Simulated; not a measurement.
Something may be wrong with this calculation of GeAs.

The input input.yaml:

```yaml
crystal:
  lattice:
    - [-1.866595, 1.866595, 3.029037]
    - [1.866595, -1.866595, 3.029037]
    - [1.866595, 1.866595, -3.029037]
  atoms:
    - { symbol: As, position_ang: [0.0, 0.0, 2.519831648] }
    - { symbol: Ge, position_ang: [0.0, 0.0, 6.046284988] }
hamiltonian:
  xc: scan0x
  pseudopotentials: { kind: paw }
  dispersion: d3bj
kpoints:
  mp_grid: { grid: [10, 10, 10] }
scf:
  occupations: { method: methfessel_paxton, width: 0.1 }
  n_extra_bands: 6
  max_iter: 50
output:
  forces: true
  stress: true
  eigenvalues: true
  dos: { projected: false, de: 0.05, nscf_kmesh: { grid: [15, 15, 15] } }
```

Potentials or basis: built-in PAW.

Command:

```bash
$ dft run input.yaml --threads 1 --pin off --max-ram 2560MiB --backend cpu --events-out ev --progress --plain --runs-dir out
```

Output:

```text
Error: YAML parse error: error: line 10 column 7: hamiltonian.xc: unknown variant `scan0x`, expected one of `lda`, `lda-pw`, `pw92`, `pbe`, `pbesol`, `rpbe`, `revpbe`, `blyp`, `pbe0`, `revpbe0`, `b3lyp`, `b3lyp5`, `hse06`, `wpbeh`, `hiss`, `lc_wpbe`, `cam_b3lyp`, `hf`, `r2scan`, `r2scanh`, `r2scan0`, `r2scan50`
  --> <input>:10:7
   |
 8 |     - { symbol: Ge, position_ang: [0.0, 0.0, 6.046284988] }
 9 | hamiltonian:
10 |   xc: scan0x
   |       ^ hamiltonian.xc: unknown variant `scan0x`, expected one of `lda`, `lda-pw`, `pw92`, `pbe`, `pbesol`, `rpbe`, `revpbe`, `blyp`, `pbe0`, `revpbe0`, `b3lyp`, `b3lyp5`, `hse06`, `wpbeh`, `hiss`, `lc_wpbe`, `cam_b3lyp`, `hf`, `r2scan`, `r2scanh`, `r2scan0`, `r2scan50`
11 |   pseudopotentials: { kind: paw }
12 |   dispersion: d3bj
   |
```

Question: What happened, and what is wrong with the input?

Answer: The input was rejected before any iteration. The input holds a flaw that was put in on purpose: an unknown functional (hamiltonian.xc = scan0x).

Cost: the run behind this (2 atoms in its input) lasted 0.03 s of wall time on one thread of Intel Xeon at 2.6 GHz (Ice Lake). The host was shared, and the program was a development build.
